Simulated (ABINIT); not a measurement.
A calculation with ABINIT 10.8.3 (patched build) of AlRh (native input, structure from a POSCAR):

File run.abi:

```
# Pseudopotentials
pp_dirpath "./"
pseudos "Rh.GGA_PBE-JTH.xml, Al.GGA_PBE-JTH.xml"

# Structure
structure "poscar:POSCAR"
natom 2

# Plane-wave basis
ecut 16.0
pawecutdg 32.0

# k points
kptopt 1
ngkpt 9 9 9
nshiftk 1
shiftk 0.0 0.0 0.0

# Exchange and correlation
ixc 11

# Bands and occupations
nband 14
occopt 3
tsmear 0.00183747

# SCF cycle
nstep 100
tolvrs 1.0e-9

# Output
iomode 3
prtwf 0
prteig 0
prtebands 0
enunit 2
prtden 1
prtvha 1
prtvclmb 1
prtpot 1
```

POSCAR

```
AlRh
1.0
    2.9773224700      0.0000000000      0.0000000000
    0.0000000000      2.9773224700      0.0000000000
    0.0000000000      0.0000000000      2.9773224700
Rh Al
1 1
Direct
    0.5000000000      0.5000000000      0.5000000000  Rh
    0.0000000000      0.0000000000      0.0000000000  Al
```

Potentials or basis: JTH PAW PBE v2.0.

Command:

```sh
$ abinit run.abi > log 2>&1
```

The cell comes from a database or a generator and needn't be the stable form of this composition.

Question: Write the same calculation in another form: ASE script, structure from a P1 CIF.

Answer: As run:

File run.py:

```python
import json, os
import numpy as np
from ase.units import GPa
from ase.calculators.abinit import Abinit, AbinitProfile
from ase.io import read

atoms = read('AlRh.cif')

profile = AbinitProfile(command='abinit', pp_paths=[os.path.abspath('pseudos')])
params = dict(
    pps='pawxml', xc='PBE',
    ecut=435.3822,
    pawecutdg=870.7644,
    kptopt=1,
    ngkpt=[9, 9, 9],
    nshiftk=1,
    shiftk=[0.0, 0.0, 0.0],
    ixc=11,
    nband=14,
    occopt=3,
    tsmear=0.05,
    nstep=100,
    tolvrs=1e-09,
    prtwf=0,
    prtden=0,
)

atoms.calc = Abinit(profile=profile, directory='run', **params)
energy = atoms.get_potential_energy()
forces = atoms.get_forces()
stress = atoms.get_stress()
print(f'energy {energy:.6f} eV')
print('forces (eV/A)')
print(np.round(forces, 5))
print('stress (GPa, Voigt, tension positive)', np.round(stress / GPa, 4))
json.dump(dict(energy=energy, forces=forces.tolist(), stress=stress.tolist(), cell=atoms.cell.tolist(), frac=atoms.get_scaled_positions(wrap=False).tolist()), open('results.json', 'w'))
```

AlRh.cif

```cif
data_AlRh
_cell_length_a 2.97732247
_cell_length_b 2.97732247
_cell_length_c 2.97732247
_cell_angle_alpha 90.00000000
_cell_angle_beta 90.00000000
_cell_angle_gamma 90.00000000
_space_group_name_H-M_alt 'P1'
_space_group_name_Hall 'P 1'
_space_group_IT_number 1
loop_
_space_group_symop_operation_xyz
'x,y,z'
loop_
_atom_site_label
_atom_site_type_symbol
_atom_site_symmetry_multiplicity
_atom_site_Wyckoff_symbol
_atom_site_fract_x
_atom_site_fract_y
_atom_site_fract_z
_atom_site_occupancy
Rh1 Rh 1 a 0.5000000000 0.5000000000 0.5000000000 1
Al1 Al 1 a 0.0000000000 0.0000000000 0.0000000000 1
```

Potentials or basis: JTH PAW PBE v2.0.

Launch:

```console
$ python run.py
```

Both were run:

|  | native input, structure from a POSCAR | ASE script, structure from a P1 CIF |
| --- | --- | --- |
| Pressure | 4.7 GPa | 4.7 GPa |
| Band gap on the k mesh | none (metal or under the smearing width) | none (metal or under the smearing width) |
| Valence electrons inside the program's atomic spheres | Rh 15.04; Al 0.80 | Rh 15.04; Al 0.80 |

Keys that steer only the numerical path or the files written may differ.

Of two timed runs behind this (PBE single point; inputs of 2 atoms), the shorter needed 12 s of wall time and the longer 13 s, on one thread of Arm Neoverse V1. The hosts were shared, so the times are rough.
